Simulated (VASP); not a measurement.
# RbCl: A learned difference between two levels of theory, by structures for the difference

RbCl, Fm-3m (no. 225), 16 atoms in the cell. PBE, delta-learned machine-learned force field; PAW potentials Rb_pv, Cl (PBE set).

| Structures for the difference | Force error with the learned difference (meV/Å) | Force error of the base level alone (meV/Å) | Time for a frame with the difference (s) | Time for a frame at the target level (s) |
|---|---|---|---|---|
| 8 | 1.6 | 30.1 | 18.9 | 76.3 |
| 30 | 1.5 | 30.1 | 20.8 | 68.3 |

## Input of the first row

INCAR.step1:
```
SYSTEM = RbCl
PREC = Normal
ENCUT = 340
EDIFF = 1E-6
ISMEAR = 0
SIGMA = 0.05
ALGO = Normal
LREAL = Auto
LASPH = .True.
NELM = 80
NELMIN = 4
LWAVE = .False.
LCHARG = .False.
GGA = PE
KPAR = 4
NCORE = 2
IBRION = 11
ISIF = 2
NSW = 8
ISYM = 0
```

INCAR.step2, as INCAR.step1 but for:
```
- GGA = PE
+ METAGGA = R2SCAN
+ LMIXTAU = .True.
```

INCAR.step3:
```
SYSTEM = RbCl
ML_LMLFF = .True.
ML_MODE = select
ML_ICRITERIA = 0
ML_CTIFOR = 0.002
LWAVE = .False.
LCHARG = .False.
```

INCAR.step4:
```
SYSTEM = RbCl
ML_LMLFF = .True.
ML_MODE = refit
LWAVE = .False.
LCHARG = .False.
```

INCAR.step7:
```
SYSTEM = RbCl
PREC = Normal
ENCUT = 340
EDIFF = 1E-6
ISMEAR = 0
SIGMA = 0.05
ALGO = Normal
LREAL = Auto
LASPH = .True.
NELM = 80
NELMIN = 4
LWAVE = .False.
LCHARG = .False.
GGA = PE
KPAR = 4
NCORE = 2
IBRION = 11
ISIF = 2
NSW = 8
ISYM = 0
ML_LMLFF = .True.
ML_MODE = delta
ML_OUTPUT_MODE = 1
```

KPOINTS.step1:
```
k-points
0
Monkhorst-Pack
  2 2 2
```

KPOINTS.step3:
```
k-points
0
Gamma
  1 1 1
```

POSCAR.fr.step1:
```
  0.000771244077    0.000969933083    0.023444408702
  0.997266348193    0.011596880906    0.512828469501
  0.013854131717    0.483481578295    0.014657614910
  0.009707643843    0.497398640268    0.528956871305
  0.494739852725    0.981949011665    0.031764798536
  0.509726230594    0.993030112034    0.492629160178
  0.528320485479    0.461036373951    0.022369098773
  0.537124628078    0.474684599796    0.527503834399
  0.249452165803    0.244950260567    0.285974956039
  0.252451435151    0.219606794544    0.761686641012
  0.225300337992    0.757036610299    0.280597352637
  0.262598854809    0.744480152351    0.752053460883
  0.747253968097    0.270478550698    0.280466631404
  0.757635188570    0.243452589170    0.766641815492
  0.780698338812    0.738290850753    0.239522901275
  0.753050320051    0.745513926082    0.765430518401

  0.926904166806    0.966019811565    0.061223677860
  0.955291327968    0.974710461656    0.570466688335
  0.948688332506    0.456143851300    0.111877188462
  0.995982663275    0.445891735746    0.580846159354
  0.494276752609    0.978528229812    0.056570927088
  0.496490649001    0.949784965913    0.544741471708
  0.428256571564    0.498067022584    0.049386043494
  0.441693872852    0.491209330436    0.541944509139
  0.255942644395    0.165835552314    0.341928022032
  0.230897373972    0.192490225344    0.836929818488
  0.175322572600    0.705285713633    0.312852301816
  0.192196924996    0.725937704013    0.794917622005
  0.704362559006    0.242261328986    0.253102109664
  0.664530560274    0.257085305210    0.770796322465
  0.685949802893    0.691838521131    0.354201103980
  0.763215368063    0.675050851425    0.837937721042

  0.013430275388    0.969608224252    0.103938322951
  0.012971693707    0.045764355440    0.496718473538
  0.020716770183    0.469790789819    0.041083749013
  0.037134894137    0.417186876362    0.569743180377
  0.549063356069    0.950251409304    0.014299028301
  0.519453199397    0.967582674425    0.515612333541
  0.514650918808    0.526348139779    0.994443272121
  0.532202848217    0.507868618637    0.508457011628
  0.316720818086    0.239277487288    0.229005290583
  0.311058107569    0.212453812761    0.792013051453
  0.268087242180    0.725379375316    0.312540875958
  0.247507739796    0.754320030555    0.798289019684
  0.767119192129    0.259368071018    0.224896141165
  0.794292648733    0.199085049278    0.824091869149
  0.829185873054    0.688431865312    0.303831612670
  0.770764839316    0.790380889468    0.719023662288

  0.066672200344    0.932312202101    0.028760053543
  0.011080055624    0.047149007077    0.448983158841
  0.038152861579    0.491409779009    0.972579508706
  0.051179370963    0.508594201399    0.552191156322
  0.560290613750    0.988562692742    0.986009663606
  0.488356045697    0.991030081537    0.517625418626
  0.565205564668    0.498661816893    0.959718069541
  0.527003021065    0.485965073432    0.504833318433
  0.262577477936    0.341969860035    0.205353051066
  0.314376013384    0.222033247815    0.765154975089
  0.331110876391    0.773026922690    0.193229486990
  0.253990734689    0.753632362064    0.730670973908
  0.787598253077    0.247907174311    0.198758304410
  0.856831100519    0.219070197338    0.732499955724
  0.748739854062    0.749833625826    0.301625194170
  0.786736539812    0.747372678787    0.739917348847

  0.029695234447    0.901226812551    0.965243733745
  0.071892485338    0.978710162460    0.443484926496
  0.990694022921    0.464525367803    0.008776658469
  0.009794676790    0.498506833771    0.480849747120
  0.506778963745    0.016941529685    0.982558760537
  0.518413494911    0.021867352223    0.494202386170
  0.575394448682    0.464182947979    0.970780151916
  0.566161039807    0.449704720756    0.458003905318
  0.286045066639    0.293568077583    0.204795592624
  0.222145245956    0.224056724188    0.762724510397
  0.313711521420    0.673404971078    0.234444114526
  0.332640965012    0.682008072478    0.720825268990
  0.793864984222    0.206052463503    0.224409250628
  0.809403919928    0.221151384251    0.714236607695
  0.749656013927    0.710507719324    0.267243326710
  0.767419843628    0.758514172323    0.734394750502

  0.035514707711    0.983871562453    0.957636707700
  0.070647754886    0.975544894562    0.456809617312
  0.010755334760    0.490207963675    0.011747253990
  0.036266245395    0.504836609914    0.460869974805
  0.502604620466    0.980857090956    0.027206955969
  0.528627629023    0.969653539211    0.475995714753
  0.578158298926    0.464863288751    0.927368156450
  0.542885176049    0.405507759476    0.536804433869
  0.299241779080    0.246333211200    0.205264584373
  0.210166115370    0.256606951998    0.765721155481
  0.286402400748    0.735630166521    0.217113828410
  0.325422398024    0.678215375488    0.728503065199
  0.776442299185    0.232956091440    0.241274451426
  0.813707553028    0.171930976380    0.695678020787
  0.758670921325    0.728753356313    0.268396437103
  0.830067281045    0.743916101570    0.716705732684

  0.008538382639    0.993218729795    0.037921878527
  0.029687629665    0.958611267612    0.510268649716
  0.032631107312    0.481149740756    0.029879062189
  0.969054312707    0.549253038859    0.447394917059
  0.496029503319    0.959289636147    0.993834339323
  0.500019915031    0.975407137491    0.503902609571
  0.534732503789    0.464685543659    0.996831712600
  0.454591926502    0.498805298118    0.545063943477
  0.340161433171    0.190174569242    0.212051353388
  0.191379326430    0.288225822222    0.758941036805
  0.249883468487    0.720835796585    0.260993262304
  0.230786024567    0.770474586711    0.773631786805
  0.728374617107    0.264173808381    0.298628227727
  0.756885657088    0.214502542725    0.770679097337
  0.740372608972    0.758086276683    0.229012959465
  0.743959002813    0.704210502580    0.804525451874
```

POSCAR.fr.step2:
```
  0.000771244077    0.000969933083    0.023444408702
  0.997266348193    0.011596880906    0.512828469501
  0.013854131717    0.483481578295    0.014657614910
  0.009707643843    0.497398640268    0.528956871305
  0.494739852725    0.981949011665    0.031764798536
  0.509726230594    0.993030112034    0.492629160178
  0.528320485479    0.461036373951    0.022369098773
  0.537124628078    0.474684599796    0.527503834399
  0.249452165803    0.244950260567    0.285974956039
  0.252451435151    0.219606794544    0.761686641012
  0.225300337992    0.757036610299    0.280597352637
  0.262598854809    0.744480152351    0.752053460883
  0.747253968097    0.270478550698    0.280466631404
  0.757635188570    0.243452589170    0.766641815492
  0.780698338812    0.738290850753    0.239522901275
  0.753050320051    0.745513926082    0.765430518401

  0.926904166806    0.966019811565    0.061223677860
  0.955291327968    0.974710461656    0.570466688335
  0.948688332506    0.456143851300    0.111877188462
  0.995982663275    0.445891735746    0.580846159354
  0.494276752609    0.978528229812    0.056570927088
  0.496490649001    0.949784965913    0.544741471708
  0.428256571564    0.498067022584    0.049386043494
  0.441693872852    0.491209330436    0.541944509139
  0.255942644395    0.165835552314    0.341928022032
  0.230897373972    0.192490225344    0.836929818488
  0.175322572600    0.705285713633    0.312852301816
  0.192196924996    0.725937704013    0.794917622005
  0.704362559006    0.242261328986    0.253102109664
  0.664530560274    0.257085305210    0.770796322465
  0.685949802893    0.691838521131    0.354201103980
  0.763215368063    0.675050851425    0.837937721042

  0.013430275388    0.969608224252    0.103938322951
  0.012971693707    0.045764355440    0.496718473538
  0.020716770183    0.469790789819    0.041083749013
  0.037134894137    0.417186876362    0.569743180377
  0.549063356069    0.950251409304    0.014299028301
  0.519453199397    0.967582674425    0.515612333541
  0.514650918808    0.526348139779    0.994443272121
  0.532202848217    0.507868618637    0.508457011628
  0.316720818086    0.239277487288    0.229005290583
  0.311058107569    0.212453812761    0.792013051453
  0.268087242180    0.725379375316    0.312540875958
  0.247507739796    0.754320030555    0.798289019684
  0.767119192129    0.259368071018    0.224896141165
  0.794292648733    0.199085049278    0.824091869149
  0.829185873054    0.688431865312    0.303831612670
  0.770764839316    0.790380889468    0.719023662288

  0.066672200344    0.932312202101    0.028760053543
  0.011080055624    0.047149007077    0.448983158841
  0.038152861579    0.491409779009    0.972579508706
  0.051179370963    0.508594201399    0.552191156322
  0.560290613750    0.988562692742    0.986009663606
  0.488356045697    0.991030081537    0.517625418626
  0.565205564668    0.498661816893    0.959718069541
  0.527003021065    0.485965073432    0.504833318433
  0.262577477936    0.341969860035    0.205353051066
  0.314376013384    0.222033247815    0.765154975089
  0.331110876391    0.773026922690    0.193229486990
  0.253990734689    0.753632362064    0.730670973908
  0.787598253077    0.247907174311    0.198758304410
  0.856831100519    0.219070197338    0.732499955724
  0.748739854062    0.749833625826    0.301625194170
  0.786736539812    0.747372678787    0.739917348847

  0.029695234447    0.901226812551    0.965243733745
  0.071892485338    0.978710162460    0.443484926496
  0.990694022921    0.464525367803    0.008776658469
  0.009794676790    0.498506833771    0.480849747120
  0.506778963745    0.016941529685    0.982558760537
  0.518413494911    0.021867352223    0.494202386170
  0.575394448682    0.464182947979    0.970780151916
  0.566161039807    0.449704720756    0.458003905318
  0.286045066639    0.293568077583    0.204795592624
  0.222145245956    0.224056724188    0.762724510397
  0.313711521420    0.673404971078    0.234444114526
  0.332640965012    0.682008072478    0.720825268990
  0.793864984222    0.206052463503    0.224409250628
  0.809403919928    0.221151384251    0.714236607695
  0.749656013927    0.710507719324    0.267243326710
  0.767419843628    0.758514172323    0.734394750502

  0.035514707711    0.983871562453    0.957636707700
  0.070647754886    0.975544894562    0.456809617312
  0.010755334760    0.490207963675    0.011747253990
  0.036266245395    0.504836609914    0.460869974805
  0.502604620466    0.980857090956    0.027206955969
  0.528627629023    0.969653539211    0.475995714753
  0.578158298926    0.464863288751    0.927368156450
  0.542885176049    0.405507759476    0.536804433869
  0.299241779080    0.246333211200    0.205264584373
  0.210166115370    0.256606951998    0.765721155481
  0.286402400748    0.735630166521    0.217113828410
  0.325422398024    0.678215375488    0.728503065199
  0.776442299185    0.232956091440    0.241274451426
  0.813707553028    0.171930976380    0.695678020787
  0.758670921325    0.728753356313    0.268396437103
  0.830067281045    0.743916101570    0.716705732684

  0.008538382639    0.993218729795    0.037921878527
  0.029687629665    0.958611267612    0.510268649716
  0.032631107312    0.481149740756    0.029879062189
  0.969054312707    0.549253038859    0.447394917059
  0.496029503319    0.959289636147    0.993834339323
  0.500019915031    0.975407137491    0.503902609571
  0.534732503789    0.464685543659    0.996831712600
  0.454591926502    0.498805298118    0.545063943477
  0.340161433171    0.190174569242    0.212051353388
  0.191379326430    0.288225822222    0.758941036805
  0.249883468487    0.720835796585    0.260993262304
  0.230786024567    0.770474586711    0.773631786805
  0.728374617107    0.264173808381    0.298628227727
  0.756885657088    0.214502542725    0.770679097337
  0.740372608972    0.758086276683    0.229012959465
  0.743959002813    0.704210502580    0.804525451874
```

6 further input files aren't shown.

Commands (each step's output is kept before the next begins):
```
cat potpaw_PBE.64/Rb_pv/POTCAR potpaw_PBE.64/Cl/POTCAR > POTCAR
# POSCAR.fr: 7 further structures after the one in POSCAR, taken evenly from ML_AB
cp INCAR.step1 INCAR
cp KPOINTS.step1 KPOINTS
cp POSCAR.step1 POSCAR
mpirun -np 8 vasp_std < POSCAR.fr > vasp.out
# POSCAR.fr: 7 further structures after the one in POSCAR, taken evenly from ML_AB
cp INCAR.step2 INCAR
mpirun -np 8 vasp_std < POSCAR.fr > vasp.out
# ML_AB written from the two interactive runs: energies, forces and stresses of the target level less those of the base level
cp INCAR.step3 INCAR
cp KPOINTS.step3 KPOINTS
cp POSCAR.step3 POSCAR
mpirun -np 8 vasp_gam > vasp.out
cp ML_ABN ML_AB
cp INCAR.step4 INCAR
mpirun -np 8 vasp_gam > vasp.out
# POSCAR.test: 7 further structures after the one in POSCAR, taken evenly from XDATCAR of a force-field run
cp INCAR.step1 INCAR
cp KPOINTS.step1 KPOINTS
cp POSCAR.step5 POSCAR
mpirun -np 8 vasp_std < POSCAR.test > vasp.out
# POSCAR.test: 7 further structures after the one in POSCAR, taken evenly from XDATCAR of a force-field run
cp INCAR.step2 INCAR
mpirun -np 8 vasp_std < POSCAR.test > vasp.out
cp ML_FFN ML_FF
# POSCAR.test: 7 further structures after the one in POSCAR, taken evenly from XDATCAR of a force-field run
cp INCAR.step7 INCAR
mpirun -np 8 vasp_std < POSCAR.test > vasp.out
```

Changes of the last row against the first:
```
(steps 1 and 2)
- NSW = 8
+ NSW = 30
```

VASP 6.6.1 took 1669 s on 8 cores (AMD EPYC 9R45 (Zen 5)), a shared host.
